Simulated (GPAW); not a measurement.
Write an ASE script for GPAW 26.7.0 that does the following.

| Quantity | Value |
| --- | --- |
| Task | band structure |
| Functional | PBEsol |
| Potentials or basis | PAW data sets generated in the run's folder for this functional |
| Cutoff | 800 eV |
| Basis | pw |
| k mesh | 7 × 7 × 5 |
| Occupations | fermi-dirac, width 0.05 eV |
| Spin | no spin polarisation |
| Hubbard terms | Ti d U = 2 eV |
| Maxiter | 150 |
| Band path | GXMGZRAZ,XR,MA |
| Band points | 80 |

ZrTiN2:

```
CELL_PARAMETERS angstrom
3.15874 0.00000 0.00000
0.00000 3.15874 0.00000
0.00000 0.00000 4.45966
ATOMIC_POSITIONS crystal
Zr 0.00000 0.00000 0.00000
Ti 0.50000 0.50000 0.50000
N 0.50000 0.50000 0.00000
N 0.00000 0.00000 0.50000
```

The cell comes from a database or a generator and needn't be the stable form of this composition.

One way to write it, as run:

run.py

```python
from ase import Atoms
from ase.dft.bandgap import bandgap
from ase.io import write
from ase.units import GPa
from gpaw import GPAW, PW, setup_paths

setup_paths.insert(0, '.')

atoms = Atoms(['Zr', 'Ti', 'N', 'N'],
              cell=[[3.158743, 0.0, 0.0],
                    [0.0, 3.158743, 0.0],
                    [0.0, 0.0, 4.459663]],
              scaled_positions=[[0.0, 0.0, 0.0],
                                [0.5, 0.5, 0.5],
                                [0.5, 0.5, 0.0],
                                [0.0, 0.0, 0.5]],
              pbc=True)

calc = GPAW(mode=PW(800),
            xc='PBEsol',
            kpts={'size': (7, 7, 5), 'gamma': True},
            occupations={'name': 'fermi-dirac', 'width': 0.05},
            setups={'Ti': ':d,2.0'},
            nbands=33,
            convergence={'density': 1e-05, 'energy': 1e-05},
            maxiter=150,
            txt='gpaw.txt')
atoms.calc = calc
energy = atoms.get_potential_energy()
forces = atoms.get_forces()
stress = atoms.get_stress()
calc.write('gs.gpw')
write('result.traj', atoms)
print(f'Energy: {energy:.6f} eV')
print('Forces (eV/A):')
print(forces.round(4))
print('Stress (GPa):', (stress / GPa).round(3))
print('Fermi level:', round(calc.get_fermi_level(), 4), 'eV')
print(f'Gap: {bandgap(calc)[0]:.4f} eV, direct: {bandgap(calc, direct=True)[0]:.4f} eV')

path = atoms.cell.bandpath('GXMGZRAZ,XR,MA', npoints=80, eps=1e-4)
bs_calc = calc.fixed_density(kpts=path, symmetry='off', nbands=47,
                             convergence={'bands': 'CBM+6.0', 'eigenstates': 1e-6}, txt='bands.txt')
bs = bs_calc.band_structure()
bs.write('bs.json')
print(f'Gap on the path: {bandgap(bs_calc)[0]:.4f} eV')
```

Potentials or basis: PAW data sets generated in the run's folder for this functional, pw.

Run with:

```sh
$ gpaw-setup -f PBEsol N Ti Zr
$ OMP_NUM_THREADS=1 python run.py
```

It gave:

```yaml
Pressure: -10.1 GPa
Band_gap_along_the_path: none (metal or under the smearing width)
```

Caveat: U without spin polarisation on a metal has little footing.

Wall time 110 s on 1 thread of Arm Neoverse V2, on a shared host, peak memory 0.44 GiB.
